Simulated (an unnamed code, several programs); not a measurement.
A 6-atom cell of PNO (I2_12_12_1) from a materials database, relaxed with PBE in the unnamed code (plane waves, PAW): the symmetry is I2_12_12_1 (No. 24, orthorhombic); a = 4.540 Å, b = 4.853 Å, c = 7.072 Å in the conventional setting, 12.98 Å³ an atom. P has 2 N at 1.57 Å and 2 O at 1.61 Å; N has 2 P at 1.57 Å; O has 2 P at 1.61 Å. The cell was then scaled with its shape and fractional coordinates held, which makes it stiffer than a relaxed compression. Spin-unpolarised throughout; all numbers are computed.

```tsv
V (Å³/atom)	E (meV/atom)
12.205	30.62
12.594	7.26
12.984	0.00
13.763	24.33
```

**Question.** Pass a cubic E = c₀ + c₁u + c₂u² + c₃u³, with u = V − 12.886 Å³, through these points.

**Answer.** c₀ = 0.43, c₁ = -8.997, c₂ = 47.266, c₃ = -6.7715 (meV and Å³).

**Question.** Where is the minimum, and what bulk modulus follows?

**Answer.** dE/du = 0 at u = +0.097, so V₀ = 12.98 Å³. B = V₀ d²E/dV² = 12.98 × (2c₂ + 6c₃u) = 12.98 × 90.583 = 1176 meV/Å³, and 1 meV/Å³ is 0.16022 GPa: 188 GPa. A third-order Birch-Murnaghan fit to all five points gives 12.98 Å³ and 186 GPa.

**Question.** Predict the energy and the pressure at the withheld volume, 13.373 Å³.

**Answer.** With u = +0.487: E ≈ 6.48 meV and P = −dE/dV ≈ -5.16 GPa. The run gives 6.42 meV and, from its stress, -5.14 GPa.

Cost: 5 of the runs behind this (PBE single point; inputs of 6 atoms) took 1.5 to 1.7 s of wall time each (median 1.6 s), on 2 threads of AMD EPYC 9R45 (Zen 5). Launch command: `dft run input.yaml --threads 2 --pin off --max-ram 3686MiB --backend cpu --events-out ev --progress --plain --runs-dir out`. The hosts were shared, so the times are rough. The unnamed code was a development build.
